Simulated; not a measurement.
Write the native input for the program that does the following.

```yaml
Task: single point
Functional: PBE
Potentials_or_basis: built-in PAW
Cutoff: "420 eV (not typed: the program's choice for these potentials)"
k_mesh: 8 × 8 × 8
Occupations: gaussian, width 0.015 eV
Spin: no spin polarisation
```

AlAs:

```xyz
2
Lattice="0.0000 2.8304 2.8304 2.8304 0.0000 2.8304 2.8304 2.8304 0.0000" Properties=species:S:1:pos:R:3 pbc="T T T"
As    4.2456    4.2456    4.2456
Al    0.0000    0.0000    0.0000
```

One way to write it, as run:

input.yaml

```yaml
crystal:
  lattice:
    - [0.0, 2.8304, 2.8304]
    - [2.8304, 0.0, 2.8304]
    - [2.8304, 2.8304, 0.0]
  atoms:
    - { symbol: As, position: [0.75, 0.75, 0.75] }
    - { symbol: Al, position: [0.0, 0.0, 0.0] }
hamiltonian:
  xc: pbe
  pseudopotentials: { kind: paw }
kpoints:
  mp_grid: { grid: [8, 8, 8] }
scf:
  occupations: { method: gaussian, width: 0.015 }
output:
  forces: true
  stress: true
  eigenvalues: true
```

Potentials or basis: built-in PAW.

Launch:

```bash
$ dft run input.yaml --threads 2 --pin off --max-ram 5632MiB --backend cpu --events-out ev --progress --plain --runs-dir out
```

It gave:

* Pressure: 2.6 GPa
* Band gap on the k mesh: 1.44 eV, indirect (least direct gap 2.05 eV)

Wall time 4.2 s on 2 threads of Intel(R) Xeon(R) Processor @ 2.50GHz (Skylake/Cascade Lake), with other jobs on the host, peak memory 0.33 GiB.
